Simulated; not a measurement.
# Cs2PdI2Br4: the cell at several levels of theory

Cell and atoms of the published phase of Cs2PdI2Br4 (I4/mmm) are relaxed in turn with PBE and r2SCAN.

The runs shown are made with an electronic-structure code. PAW datasets, plane waves, zero pressure. No spin polarisation and no zero-point or thermal motion.

## 1. The structure to begin with

Space group I4/mmm (No. 139), tetragonal; conventional cell a = 8.490 Å, c = 9.085 Å, 36.38 Å³ an atom. Near Cs stand 8 Br at 3.81 Å and 4 I at 4.34 Å; near Pd stand 4 Br at 2.44 Å and 2 I at 3.16 Å; near I stand 1 I at 2.76 Å and 1 Pd at 3.16 Å; near Br stand 1 Pd at 2.44 Å.

As a file:

```
Cs Pd I Br
1.0
    -4.24480    4.24480    4.54265
     4.24480   -4.24480    4.54265
     4.24480    4.24480   -4.54265
Cs Pd I Br
2 1 2 4
Cartesian
  0.0000 4.2448 2.2713
  4.2448 0.0000 2.2713
  0.0000 0.0000 0.0000
  0.0000 0.0000 3.1630
  0.0000 0.0000 5.9223
  1.7281 1.7281 0.0000
  2.5167 -2.5167 4.5427
  2.5167 2.5167 4.5427
  -2.5167 2.5167 4.5427
```

## 2. Relaxation with PBE

input.yaml

```yaml
crystal:
  lattice:
    - [-4.2448, 4.2448, 4.54265]
    - [4.2448, -4.2448, 4.54265]
    - [4.2448, 4.2448, -4.54265]
  atoms:
    - { symbol: Cs, position: [0.75, 0.25, 0.5] }
    - { symbol: Cs, position: [0.25, 0.75, 0.5] }
    - { symbol: Pd, position: [0.0, 0.0, 0.0] }
    - { symbol: I, position: [0.34815, 0.34815, 0.0] }
    - { symbol: I, position: [0.65185, 0.65185, 0.0] }
    - { symbol: Br, position: [0.20356, 0.20356, 0.40712] }
    - { symbol: Br, position: [0.20356, 0.79644, 0.0] }
    - { symbol: Br, position: [0.79644, 0.79644, 0.59288] }
    - { symbol: Br, position: [0.79644, 0.20356, 0.0] }
kpoints:
  mp_grid: { grid: [4, 4, 4] }
hamiltonian:
  xc: pbe
scf:
  occupations: { method: fermi_dirac, width: 0.02 }
relax:
  f_tol: 0.005
  cell: {}
```

The run is started by

```bash
dft run input.yaml --threads 2 --pin off --max-ram 20275MiB --backend cpu --events-out ev --progress --plain --runs-dir out
```

Output:

```text
Engine: dft, x86_64-unknown-linux-gnu
Pseudopotentials: kind: paw
Pseudopotential: Cs, paw, valence charge 9, recommended cutoff 420 eV (normal), Cs.paw
Pseudopotential: Pd, paw, valence charge 18, recommended cutoff 420 eV (normal), Pd.paw
Pseudopotential: I, paw, valence charge 17, recommended cutoff 420 eV (normal), I.paw
Pseudopotential: Br, paw, valence charge 7, recommended cutoff 420 eV (normal), Br.paw
Functional definition: PBE
  parameter kappa = 0.804
  parameter beta = 0.06672455060314922
  exchange = pbe_x(kappa = kappa, mu = beta*pi^2/3)
  correlation = pbe_c(beta = beta)
Crystal: 9 atoms, lattice volume = 327.404 Å³
Basis set: ecut = 420 eV, 6379 PW (Γ), exchange–correlation on 108×108×108 points (8 copies of the dense FFT grid, shifted against one another)
Bands: 59, of which v1, the nominal top of the filled ones, is band 49 counted from 1 (48 counted from 0)
Symmetry: 16 space group operations
Space group: I4/mmm (ITA 139), of the structure as read, at distance tolerance 6.9e-5 Å
k-points: 13 of 64
Non-local potential: Cs, projectors of the file, l = 0: 3, l = 1: 2, l = 2: 2, l = 3: 2
Non-local potential: Pd, projectors of the file, l = 0: 2, l = 1: 2, l = 2: 2, l = 3: 1
Non-local potential: I, projectors of the file, l = 0: 2, l = 1: 2, l = 2: 2, l = 3: 2
Non-local potential: Br, projectors of the file, l = 0: 2, l = 1: 2, l = 2: 2
PAW form: soft (Blöchl's): semilocal exchange-correlation on the pseudo side does not see the compensation charge
PAW one-centre angular grid: Cs, 194 points (default); XC on 64 Gauss nodes
PAW one-centre angular grid: Pd, 590 points (default); XC on 64 Gauss nodes
PAW one-centre angular grid: I, 590 points (default); XC on 64 Gauss nodes
PAW one-centre angular grid: Br, 110 points (default); XC on 64 Gauss nodes
Initial density: superposition of atomic densities (neutral atoms: chi_scale 0, normalization atom), corrected by the library's trained network
Initial wavefunctions: pseudopotential atomic-orbital guess
Functional: x = pbe(κ = 0.804, μ = 0.2195149727645171), c = pbe(β = 0.06672455060314922)
SCF iter   1: F=—  HF=-44481.507083 eV  |F-HF|=—  |Δ(HF+E_count)|=         —  Δρ=1.73e-3  dr2=1.00e-2  ethr=1.77e-3  ⟨swp⟩=10.9  Hψ=3966  notcnv=0  defer=1
preconditioner: auto → Resta (q_TF=auto, 2.231 Å⁻¹)  ε∞=3.7  [insulator: Δε(μ)=0.880 eV  Ē_g=10.064 eV  σ=0.020 eV  W_gap=1.00  n_scr=62 (ndim 8)  ℏωp=16.7 eV  f_vac=0.037  D(μ)=0.00/eV (n_scr^D=0)  ε∞_Penn≈3.7]
SCF iter   2: F=—  HF=-44481.512374 eV  |F-HF|=—  |Δ(HF+E_count)|=   5.29e-3  Δρ=1.27e-3  dr2=5.65e-3  ethr=1.02e-5  ⟨swp⟩=3.2  Hψ=1878  notcnv=0  defer=55
SCF iter   3: F=—  HF=-44481.511724 eV  |F-HF|=—  |Δ(HF+E_count)|=   6.51e-4  Δρ=5.52e-4  dr2=4.58e-4  ethr=5.76e-6  ⟨swp⟩=2.0  Hψ=1005  notcnv=0  defer=55
SCF iter   4: F=—  HF=-44481.511961 eV  |F-HF|=—  |Δ(HF+E_count)|=   2.37e-4  Δρ=1.03e-4  dr2=2.87e-5  ethr=4.67e-7  ⟨swp⟩=2.1  Hψ=1337  notcnv=0  defer=55
SCF iter   5: F=—  HF=-44481.511906 eV  |F-HF|=—  |Δ(HF+E_count)|=   5.45e-5  Δρ=5.09e-5  dr2=7.02e-6  ethr=2.93e-8  ⟨swp⟩=2.2  Hψ=1061  notcnv=0  defer=55
SCF iter   6: F=—  HF=-44481.511914 eV  |F-HF|=—  |Δ(HF+E_count)|=   7.22e-6  Δρ=8.10e-6  dr2=3.04e-7  ethr=7.17e-9  ⟨swp⟩=2.1  Hψ=1134  notcnv=0  defer=55
SCF iter   7: F=-44481.511914 eV  HF=-44481.511914 eV  |F-HF|=1.07e-8  |Δ(HF+E_count)|=   2.75e-7  Δρ=3.19e-6  dr2=5.56e-8  ethr=1.02e-10  ⟨swp⟩=5.0  Hψ=2873  notcnv=0
SCF 1 converged in 7 iterations: F = -44481.511914 eV  dr2 = 5.56e-8
relax step   1: F+E_penalty+E_count = -44481.51191398 eV  Δ(F+E_penalty+E_count) = +0.000e0 eV  max|allowed force component| = 6.262e-1 eV/Å  Δτ_max = 0.0000 Å  P = +1.376 GPa  Ω = 327.404 Å³  (7 SCF iters, dr2 threshold 1.00e-7 eV, accepted)
Crystal: 9 atoms, lattice volume = 339.997 Å³
Basis set: ecut = 420 eV, 6651 PW (Γ), exchange–correlation on 108×108×108 points (8 copies of the dense FFT grid, shifted against one another)
Initial density: handed on by an earlier stage of this run
Initial wavefunctions: those handed on with the density
iter 1 solved again at ethr=2.95e-5 eV; its pass at ethr=3.10e-3 eV (dr2=2.89e-2 eV) is discarded
SCF iter   1: F=—  HF=-44481.604495 eV  |F-HF|=—  |Δ(HF+E_count)|=         —  Δρ=2.44e-3  dr2=2.90e-2  ethr=2.95e-5  ⟨swp⟩=4.2  Hψ=3999  notcnv=0
preconditioner: auto → Resta (q_TF=auto, 2.217 Å⁻¹)  ε∞=3.7  [insulator: Δε(μ)=0.612 eV  Ē_g=9.956 eV  σ=0.020 eV  W_gap=1.00  n_scr=62 (ndim 8)  ℏωp=16.4 eV  f_vac=0.046  D(μ)=0.00/eV (n_scr^D=0)  ε∞_Penn≈3.7]
SCF iter   2: F=—  HF=-44481.596601 eV  |F-HF|=—  |Δ(HF+E_count)|=   7.89e-3  Δρ=1.10e-3  dr2=8.33e-3  ethr=2.95e-5  ⟨swp⟩=4.3  Hψ=1197  notcnv=0
SCF iter   3: F=—  HF=-44481.593703 eV  |F-HF|=—  |Δ(HF+E_count)|=   2.90e-3  Δρ=2.95e-4  dr2=7.07e-4  ethr=8.50e-6  ⟨swp⟩=4.5  Hψ=1375  notcnv=0
SCF iter   4: F=—  HF=-44481.593599 eV  |F-HF|=—  |Δ(HF+E_count)|=   1.04e-4  Δρ=4.69e-4  dr2=1.13e-3  ethr=7.21e-7  ⟨swp⟩=2.0  Hψ=1402  notcnv=0
SCF iter   5: F=—  HF=-44481.593468 eV  |F-HF|=—  |Δ(HF+E_count)|=   1.31e-4  Δρ=2.05e-4  dr2=2.14e-4  ethr=7.21e-7  ⟨swp⟩=2.0  Hψ=1417  notcnv=0
SCF iter   6: F=—  HF=-44481.593443 eV  |F-HF|=—  |Δ(HF+E_count)|=   2.54e-5  Δρ=4.43e-5  dr2=1.16e-5  ethr=2.19e-7  ⟨swp⟩=2.0  Hψ=907  notcnv=0
SCF iter   7: F=-44481.593443 eV  HF=-44481.593443 eV  |F-HF|=1.03e-7  |Δ(HF+E_count)|=   6.47e-7  Δρ=1.10e-5  dr2=4.63e-7  ethr=9.18e-10  ⟨swp⟩=4.2  Hψ=3179  notcnv=0
SCF 2 converged in 7 iterations: F = -44481.593443 eV  dr2 = 4.63e-7
relax step   2: F+E_penalty+E_count = -44481.59344330 eV  Δ(F+E_penalty+E_count) = -8.153e-2 eV  max|allowed force component| = 2.227e-2 eV/Å  Δτ_max = 0.0454 Å  P = +0.161 GPa  Ω = 339.997 Å³  energy of the carried Pulay correction = -1.012e-3 eV  (7 SCF iters, dr2 threshold 9.00e-7 eV, accepted)
Crystal: 9 atoms, lattice volume = 344.605 Å³
Basis set: ecut = 420 eV, 6731 PW (Γ), exchange–correlation on 108×108×108 points (8 copies of the dense FFT grid, shifted against one another)
iter 1 solved again at ethr=3.93e-6 eV; its pass at ethr=3.10e-3 eV (dr2=3.85e-3 eV) is discarded
SCF iter   1: F=—  HF=-44481.601115 eV  |F-HF|=—  |Δ(HF+E_count)|=         —  Δρ=9.33e-4  dr2=3.91e-3  ethr=3.93e-6  ⟨swp⟩=4.5  Hψ=3964  notcnv=0
preconditioner: auto → Resta (q_TF=auto, 2.212 Å⁻¹)  ε∞=3.7  [insulator: Δε(μ)=0.671 eV  Ē_g=9.927 eV  σ=0.020 eV  W_gap=1.00  n_scr=62 (ndim 8)  ℏωp=16.3 eV  f_vac=0.050  D(μ)=0.00/eV (n_scr^D=0)  ε∞_Penn≈3.7]
SCF iter   2: F=—  HF=-44481.600173 eV  |F-HF|=—  |Δ(HF+E_count)|=   9.43e-4  Δρ=4.95e-4  dr2=1.20e-3  ethr=3.93e-6  ⟨swp⟩=2.7  Hψ=909  notcnv=0
SCF iter   3: F=—  HF=-44481.599748 eV  |F-HF|=—  |Δ(HF+E_count)|=   4.25e-4  Δρ=1.41e-4  dr2=1.41e-4  ethr=1.23e-6  ⟨swp⟩=2.7  Hψ=1087  notcnv=0  defer=1
SCF iter   4: F=—  HF=-44481.599663 eV  |F-HF|=—  |Δ(HF+E_count)|=   8.52e-5  Δρ=2.12e-4  dr2=2.31e-4  ethr=1.43e-7  ⟨swp⟩=2.2  Hψ=1412  notcnv=0
SCF iter   5: F=—  HF=-44481.599630 eV  |F-HF|=—  |Δ(HF+E_count)|=   3.28e-5  Δρ=4.95e-5  dr2=1.32e-5  ethr=1.43e-7  ⟨swp⟩=2.0  Hψ=1380  notcnv=0
SCF iter   6: F=—  HF=-44481.599629 eV  |F-HF|=—  |Δ(HF+E_count)|=   1.05e-6  Δρ=9.27e-6  dr2=3.87e-7  ethr=1.35e-8  ⟨swp⟩=2.8  Hψ=1387  notcnv=0
SCF iter   7: F=-44481.599629 eV  HF=-44481.599629 eV  |F-HF|=2.05e-8  |Δ(HF+E_count)|=   1.95e-7  Δρ=2.52e-6  dr2=2.69e-8  ethr=1.68e-10  ⟨swp⟩=5.0  Hψ=2855  notcnv=0
SCF 3 converged in 7 iterations: F = -44481.599629 eV  dr2 = 2.69e-8
relax step   3: F+E_penalty+E_count = -44481.59962929 eV  Δ(F+E_penalty+E_count) = -6.186e-3 eV  max|allowed force component| = 3.882e-2 eV/Å  Δτ_max = 0.0195 Å  P = +0.062 GPa  Ω = 344.605 Å³  energy of the carried Pulay correction = -1.373e-3 eV  (7 SCF iters, dr2 threshold 1.65e-7 eV, accepted)
Crystal: 9 atoms, lattice volume = 346.580 Å³
Basis set: ecut = 420 eV, 6755 PW (Γ), exchange–correlation on 108×108×108 points (8 copies of the dense FFT grid, shifted against one another)
iter 1 solved again at ethr=8.34e-7 eV; its pass at ethr=3.10e-3 eV (dr2=8.18e-4 eV) is discarded
SCF iter   1: F=—  HF=-44481.600686 eV  |F-HF|=—  |Δ(HF+E_count)|=         —  Δρ=4.00e-4  dr2=8.52e-4  ethr=8.34e-7  ⟨swp⟩=3.6  Hψ=3657  notcnv=0
preconditioner: auto → Resta (q_TF=auto, 2.210 Å⁻¹)  ε∞=3.7  [insulator: Δε(μ)=0.708 eV  Ē_g=9.912 eV  σ=0.020 eV  W_gap=1.00  n_scr=62 (ndim 8)  ℏωp=16.2 eV  f_vac=0.052  D(μ)=0.00/eV (n_scr^D=0)  ε∞_Penn≈3.7]
SCF iter   2: F=—  HF=-44481.600540 eV  |F-HF|=—  |Δ(HF+E_count)|=   1.47e-4  Δρ=2.69e-4  dr2=3.16e-4  ethr=8.34e-7  ⟨swp⟩=2.0  Hψ=1001  notcnv=0
SCF iter   3: F=—  HF=-44481.600480 eV  |F-HF|=—  |Δ(HF+E_count)|=   5.98e-5  Δρ=1.60e-4  dr2=1.67e-4  ethr=3.23e-7  ⟨swp⟩=2.1  Hψ=1379  notcnv=0
SCF iter   4: F=—  HF=-44481.600444 eV  |F-HF|=—  |Δ(HF+E_count)|=   3.61e-5  Δρ=3.41e-5  dr2=1.01e-5  ethr=1.70e-7  ⟨swp⟩=2.0  Hψ=978  notcnv=0
SCF iter   5: F=—  HF=-44481.600359 eV  |F-HF|=—  |Δ(HF+E_count)|=   8.47e-5  Δρ=1.13e-5  dr2=6.84e-7  ethr=1.03e-8  ⟨swp⟩=2.2  Hψ=1089  notcnv=0
SCF iter   6: F=-44481.600359 eV  HF=-44481.600359 eV  |F-HF|=1.18e-8  |Δ(HF+E_count)|=   8.60e-8  Δρ=2.79e-6  dr2=3.31e-8  ethr=9.61e-11  ⟨swp⟩=4.0  Hψ=3215  notcnv=0
SCF 4 converged in 6 iterations: F = -44481.600359 eV  dr2 = 3.31e-8
relax step   4: F+E_penalty+E_count = -44481.60035904 eV  Δ(F+E_penalty+E_count) = -7.297e-4 eV  max|allowed force component| = 1.142e-2 eV/Å  Δτ_max = 0.0058 Å  P = +0.001 GPa  Ω = 346.580 Å³  energy of the carried Pulay correction = -1.526e-3 eV  (6 SCF iters, dr2 threshold 9.42e-8 eV, accepted)
Crystal: 9 atoms, lattice volume = 346.773 Å³
iter 1 solved again at ethr=3.40e-8 eV; its pass at ethr=3.10e-3 eV (dr2=3.33e-5 eV) is discarded
SCF iter   1: F=—  HF=-44481.600459 eV  |F-HF|=—  |Δ(HF+E_count)|=         —  Δρ=8.73e-5  dr2=3.82e-5  ethr=3.40e-8  ⟨swp⟩=2.8  Hψ=2951  notcnv=0
preconditioner: auto → Resta (q_TF=auto, 2.210 Å⁻¹)  ε∞=3.7  [insulator: Δε(μ)=0.719 eV  Ē_g=9.908 eV  σ=0.020 eV  W_gap=1.00  n_scr=62 (ndim 8)  ℏωp=16.2 eV  f_vac=0.052  D(μ)=0.00/eV (n_scr^D=0)  ε∞_Penn≈3.7]
SCF iter   2: F=—  HF=-44481.600454 eV  |F-HF|=—  |Δ(HF+E_count)|=   5.15e-6  Δρ=6.86e-5  dr2=1.73e-5  ethr=3.40e-8  ⟨swp⟩=2.2  Hψ=1379  notcnv=0
SCF iter   3: F=—  HF=-44481.600443 eV  |F-HF|=—  |Δ(HF+E_count)|=   1.06e-5  Δρ=2.31e-5  dr2=1.88e-6  ethr=1.77e-8  ⟨swp⟩=2.0  Hψ=1365  notcnv=0
SCF iter   4: F=—  HF=-44481.600370 eV  |F-HF|=—  |Δ(HF+E_count)|=   7.35e-5  Δρ=5.04e-6  dr2=1.54e-7  ethr=1.92e-9  ⟨swp⟩=2.2  Hψ=1008  notcnv=0
SCF iter   5: F=-44481.600370 eV  HF=-44481.600370 eV  |F-HF|=1.27e-9  |Δ(HF+E_count)|=   3.42e-8  Δρ=8.53e-7  dr2=6.58e-9  ethr=8.31e-12  ⟨swp⟩=4.2  Hψ=3540  notcnv=0
SCF 5 converged in 5 iterations: F = -44481.600370 eV  dr2 = 6.58e-9
relax step   5: F+E_penalty+E_count = -44481.60036954 eV  Δ(F+E_penalty+E_count) = -1.049e-5 eV  max|allowed force component| = 1.982e-3 eV/Å  Δτ_max = 0.0015 Å  P = +0.002 GPa  Ω = 346.773 Å³  energy of the carried Pulay correction = -1.541e-3 eV  (5 SCF iters, dr2 threshold 8.15e-9 eV, accepted)
Initial wavefunctions: pseudopotential atomic-orbital guess (no wavefunctions were taken with the density)
iter 1 solved again at ethr=1.05e-6 eV; its pass at ethr=3.10e-3 eV (dr2=1.02e-3 eV) is discarded
SCF iter   1: F=—  HF=-44481.571026 eV  |F-HF|=—  |Δ(HF+E_count)|=         —  Δρ=4.64e-4  dr2=2.53e-5  ethr=1.05e-6  ⟨swp⟩=4.2  Hψ=6040  notcnv=0
preconditioner: auto → Resta (q_TF=auto, 2.210 Å⁻¹)  ε∞=3.7  [insulator: Δε(μ)=0.719 eV  Ē_g=9.911 eV  σ=0.020 eV  W_gap=1.00  n_scr=62 (ndim 8)  ℏωp=16.2 eV  f_vac=0.052  D(μ)=0.00/eV (n_scr^D=0)  ε∞_Penn≈3.7]
SCF iter   2: F=—  HF=-44481.594049 eV  |F-HF|=—  |Δ(HF+E_count)|=   2.30e-2  Δρ=2.33e-4  dr2=4.63e-6  ethr=2.58e-8  ⟨swp⟩=2.1  Hψ=1352  notcnv=0
SCF iter   3: F=—  HF=-44481.601041 eV  |F-HF|=—  |Δ(HF+E_count)|=   6.99e-3  Δρ=6.88e-5  dr2=1.12e-6  ethr=4.73e-9  ⟨swp⟩=2.0  Hψ=1240  notcnv=0
SCF iter   4: F=—  HF=-44481.601662 eV  |F-HF|=—  |Δ(HF+E_count)|=   6.21e-4  Δρ=2.50e-5  dr2=2.74e-6  ethr=1.14e-9  ⟨swp⟩=2.0  Hψ=1399  notcnv=0  recentre
SCF iter   5: F=—  HF=-44481.601677 eV  |F-HF|=—  |Δ(HF+E_count)|=   1.44e-5  Δρ=5.66e-6  dr2=4.20e-8  ethr=1.14e-9  ⟨swp⟩=2.0  Hψ=1380  notcnv=0
SCF iter   6: F=—  HF=-44481.601680 eV  |F-HF|=—  |Δ(HF+E_count)|=   3.52e-6  Δρ=5.57e-7  dr2=2.55e-9  ethr=4.29e-11  ⟨swp⟩=2.0  Hψ=1151  notcnv=0
SCF iter   7: F=—  HF=-44481.601680 eV  |F-HF|=—  |Δ(HF+E_count)|=   4.58e-9  Δρ=1.65e-7  dr2=1.57e-10  ethr=2.60e-12  ⟨swp⟩=2.0  Hψ=1193  notcnv=0
SCF iter   8: F=-44481.601680 eV  HF=-44481.601680 eV  |F-HF|=7.28e-12  |Δ(HF+E_count)|=  2.33e-10  Δρ=5.82e-8  dr2=1.41e-11  ethr=1.00e-12  ⟨swp⟩=5.0  Hψ=2867  notcnv=0
SCF 6 converged in 8 iterations: F = -44481.601680 eV  dr2 = 1.41e-11
relax step   6: F+E_penalty+E_count = -44481.60168038 eV  Δ(F+E_penalty+E_count) = -1.311e-3 eV  max|allowed force component| = 2.123e-3 eV/Å  Δτ_max = 0.0000 Å  P = -0.002 GPa  Ω = 346.773 Å³  stress off target by 4.42e-3 GPa  SCF on the basis re-selected at this cell (its energy is not comparable with the rows above)  (8 SCF iters)
basis re-selected at this cell: Δ(F+E_penalty+E_count) = -1.311e-3 eV, ΔP = -0.004 GPa vs the last step (what re-selecting the basis moved, of the pressure what is left beyond the Pulay correction that the steps carried, after the strain that the cell walked since its last selection, with what the two solves' SCF thresholds leave and, on support functions, any second-order correction that the steps lacked; it is no measure of the basis error at this ecutwfc). This SCF's stress stands 4.42e-3 GPa from its target on what of the cell is left free (relax.cell.stress_tol is 5.00e-2 GPa) and its largest allowed force component is 2.12e-3 eV/Å (relax.f_tol is 5.00e-3 eV/Å): within both
SCF converged after 8 iterations
Free energy (F): -44481.601680 eV
Harris-Foulkes:  -44481.601680 eV  (|F-HF|=7.28e-12)
Internal energy: -44481.601680 eV  (E = F + TS)
E sigma→0 (E₀):  -44481.601680 eV
Fermi energy:    4.105814 eV
--- Per-component energies (eV) ---
  E_band       = -1385.554401
  E_kinetic    = 1705.282333
  E_local      = -10531.441141  (includes V_loc(G=0)·N_el)
  E_nonlocal   = 375.040724
  E_hartree    = 4722.403186
  E_xc         = -1829.385181
  E_vxc        = -1133.150171  (∫ρ·V_xc dr)
  E_paw        = -32500.460245  (= ΣΔE_a)
  E_vpaw       = -1246.092895  (= ΣTr[D̂ρ^β])
  E_aug_tail   = 0.000188  (compensation charges beyond the density's cutoff)
  E_ewald      = -6423.041546
  E_smearing   = -0.000000  (= −TS)
  E_closure    = 0.000000  (closes the sum)
  Σ components = -44481.601680   (vs F -44481.601680, Δ=0.00e0)
--- Forces (eV/Å), atoms counted from 1 ---
  atom   1  Cs     0.00000000    -0.00000000     0.00000000
  atom   2  Cs     0.00000000     0.00000000     0.00000000
  atom   3  Pd     0.00000000     0.00000000     0.00000000
  atom   4  I     -0.00000000     0.00000000     0.00212301
  atom   5  I      0.00000000    -0.00000000    -0.00212301
  atom   6  Br    -0.00055192    -0.00055192     0.00000000
  atom   7  Br     0.00055192    -0.00055192     0.00000000
  atom   8  Br     0.00055192     0.00055192     0.00000000
  atom   9  Br    -0.00055192     0.00055192     0.00000000
  max |Σ_I F_I| component: 5.42e-19 eV/Å
--- Stress (GPa, compression-positive) ---
       -0.004424       0.000000       0.000000
        0.000000      -0.004424      -0.000000
        0.000000       0.000000       0.003504
  P = ⅓ Tr σ = -0.0018 GPa (-0.018 kbar)
--- Relaxed structure (5 steps of the walk, 5 accepted, 1 SCFs on fresh bases) ---
  F+E_penalty+E_count = -44481.60168038 eV   max|allowed force component| = 2.123e-3 eV/Å   (the final SCF, on the basis selected at the relaxed cell)
  cell:  # Å, volume = 346.7732 Å³
    - [-4.349775895279421, 4.349775895279421, 4.581964415548829]
    - [4.349775895279421, -4.349775895279421, 4.581964415548829]
    - [4.349775895279421, 4.349775895279421, -4.581964415548829]
  atoms:
    - { symbol: Cs, position: [0.75, 0.25, 0.5] }
    - { symbol: Cs, position: [0.25, 0.75, 0.5] }
    - { symbol: Pd, position: [1.340024325163038e-19, 9.923708141234584e-20, 6.88212052466119e-20] }
    - { symbol: I, position: [0.3435268424026075, 0.3435268424026075, 6.88212052466131e-20] }
    - { symbol: I, position: [0.6564731575973926, 0.6564731575973926, 6.8821205246613e-20] }
    - { symbol: Br, position: [0.20117369812271665, 0.20117369812271665, 0.4023473962454333] }
    - { symbol: Br, position: [0.20117369812271663, 0.7988263018772834, 0.0] }
    - { symbol: Br, position: [0.7988263018772834, 0.7988263018772834, 0.5976526037545667] }
    - { symbol: Br, position: [0.7988263018772834, 0.20117369812271663, 0.0] }
```

Wall time 33 s (2 threads of AMD EPYC 7R13 (Zen 3), shared host); peak memory 0.99 GiB.

The steps:

| step | energy change (meV/atom) | largest force (eV/Å) | pressure (GPa) | volume (Å³/atom) |
| --- | --- | --- | --- | --- |
| 1 | 0.0 | 0.6262 | 1.38 | 36.378 |
| 2 | -9.1 | 0.0223 | 0.16 | 37.777 |
| 3 | -9.7 | 0.0388 | 0.06 | 38.289 |
| 4 | -9.8 | 0.0114 | 0.00 | 38.509 |
| 5 | -9.8 | 0.0020 | 0.00 | 38.530 |
| 6 | -10.0 | 0.0021 | 0.00 | 38.530 |

Step 6 solves the same cell on a plane-wave basis chosen anew, so the energy can jump there without a move.

The table lists every geometry solved, with passes on a fresh basis, whose energies don't compare exactly with the rows above.

|  | before | after | change |
| --- | --- | --- | --- |
| a (Å) | 8.490 | 8.700 | +2.47 % |
| c (Å) | 9.085 | 9.164 | +0.87 % |
| volume (Å³/atom) | 36.378 | 38.530 | +5.92 % |
| shortest distance (Å) | 2.444 | 2.475 | +1.27 % |
| space group | I4/mmm | I4/mmm | same |

[end of part 1 of 2]
